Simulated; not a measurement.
Level of theory: DFT r2SCAN, scalar-relativistic, plane waves, PAW.

Structure of CuRhO₂:

```
Cu Rh O
1.0
     1.54275    0.89071    5.67433
    -1.54275    0.89071    5.67433
     0.00000   -1.78141    5.67433
Cu Rh O
1 1 2
Direct
  0.00000 0.00000 0.00000
  0.50000 0.50000 0.50000
  0.10724 0.10724 0.10724
  0.89276 0.89276 0.89276
```

Settings: cutoff 500 eV, Γ-centred mesh 12×12×12 on the computed 4-atom cell, Gaussian smearing of 0.02 eV; no spin polarisation.

Levels along Γ–T–H2 | H0–L–Γ–S0 | S2–F–Γ, in eV from a zero inside the gap, sorted by energy at each point. Points in fractions of the primitive reciprocal vectors: Γ (0.000 0.000 0.000), T (0.500 0.500 0.500), H2 (0.817 0.183 0.500), H0 (0.500 -0.183 0.183), L (0.500 0.000 0.000), S0 (0.342 -0.342 0.000), S2 (0.658 0.000 0.342), F (0.500 0.000 0.500).
```tsv
point	k (1/Å, with 2π)	band 21	band 22	band 23	band 24	band 25	band 26	band 27
Γ	0.000	-2.43	-2.13	-2.13	-1.36	2.03	2.63	2.63
-	0.079	-2.42	-2.11	-2.11	-1.32	2.06	2.61	2.61
-	0.158	-2.38	-2.06	-2.06	-1.22	2.15	2.58	2.58
-	0.237	-2.36	-1.96	-1.96	-1.10	2.32	2.52	2.52
-	0.316	-2.36	-1.83	-1.83	-1.00	2.46	2.46	2.55
-	0.396	-2.38	-1.71	-1.71	-0.94	2.40	2.40	2.83
-	0.475	-2.40	-1.63	-1.63	-0.90	2.35	2.35	3.09
T	0.554	-2.42	-1.60	-1.60	-0.89	2.34	2.34	3.21
-	0.738	-2.37	-1.59	-1.53	-0.88	2.03	2.30	3.39
-	0.922	-2.31	-1.58	-1.40	-0.87	1.50	2.19	3.64
-	1.107	-2.16	-1.59	-1.31	-0.95	1.10	2.02	3.79
-	1.291	-1.76	-1.62	-1.32	-1.17	1.02	1.89	3.79
-	1.476	-1.68	-1.58	-1.39	-1.01	1.32	1.82	3.63
-	1.660	-1.86	-1.69	-1.33	-0.60	1.74	1.80	3.66
H2	1.844	-1.96	-1.74	-1.15	-0.49	1.75	1.78	4.50
H0	1.844	-1.96	-1.74	-1.15	-0.49	1.75	1.78	4.50
-	1.951	-1.99	-1.73	-1.07	-0.53	1.67	1.77	4.90
-	2.057	-1.99	-1.69	-1.04	-0.61	1.65	1.75	4.37
-	2.164	-1.98	-1.65	-1.05	-0.71	1.72	1.75	3.90
-	2.270	-1.96	-1.61	-1.11	-0.81	1.74	1.87	3.52
-	2.377	-1.92	-1.59	-1.18	-0.89	1.74	2.05	3.23
-	2.483	-1.87	-1.57	-1.23	-0.94	1.73	2.20	3.05
L	2.590	-1.84	-1.57	-1.25	-0.96	1.73	2.27	2.99
-	2.760	-1.96	-1.41	-1.30	-0.99	1.67	2.25	2.94
-	2.930	-2.04	-1.45	-1.23	-1.05	1.56	2.24	2.85
-	3.100	-2.14	-1.63	-1.21	-1.12	1.54	2.27	2.75
-	3.270	-2.25	-1.77	-1.38	-1.23	1.72	2.36	2.59
-	3.440	-2.35	-1.93	-1.68	-1.31	2.05	2.39	2.48
-	3.610	-2.41	-2.07	-2.00	-1.35	2.11	2.47	2.59
Γ	3.780	-2.43	-2.13	-2.13	-1.36	2.03	2.63	2.63
-	3.979	-2.41	-2.00	-1.99	-1.35	2.13	2.41	2.59
-	4.178	-2.32	-1.74	-1.67	-1.29	2.01	2.09	2.72
-	4.376	-2.18	-1.54	-1.31	-1.18	1.74	1.77	3.07
-	4.575	-2.08	-1.38	-1.08	-1.05	1.47	1.69	3.44
-	4.774	-2.04	-1.45	-0.94	-0.89	1.41	1.73	3.87
-	4.972	-2.05	-1.69	-0.97	-0.64	1.57	1.75	4.47
S0	5.171	-1.99	-1.75	-1.12	-0.50	1.71	1.79	4.78
S2	5.171	-1.99	-1.75	-1.12	-0.50	1.71	1.79	4.78
-	5.263	-1.95	-1.70	-1.22	-0.49	1.73	1.85	4.32
-	5.356	-1.93	-1.63	-1.31	-0.50	1.71	1.95	3.91
-	5.448	-1.92	-1.55	-1.40	-0.54	1.68	2.08	3.56
-	5.540	-1.92	-1.47	-1.47	-0.59	1.63	2.23	3.26
-	5.632	-1.92	-1.52	-1.41	-0.64	1.58	2.37	3.04
-	5.724	-1.93	-1.56	-1.37	-0.68	1.55	2.49	2.88
F	5.816	-1.93	-1.57	-1.36	-0.69	1.54	2.55	2.81
-	5.992	-1.92	-1.53	-1.24	-0.83	1.04	2.52	3.33
-	6.168	-1.96	-1.46	-1.20	-1.01	0.60	2.47	3.74
-	6.345	-2.14	-1.46	-1.43	-0.99	0.74	2.43	3.57
-	6.521	-2.26	-1.60	-1.53	-1.13	1.25	2.45	3.10
-	6.697	-2.35	-1.85	-1.73	-1.26	1.82	2.52	2.62
-	6.873	-2.41	-2.07	-2.00	-1.34	2.10	2.48	2.60
Γ	7.049	-2.43	-2.13	-2.13	-1.36	2.03	2.63	2.63
```

Cost: 1 run of about 2 core-minutes, on AMD EPYC 7R43 (Zen 3) (shared hosts).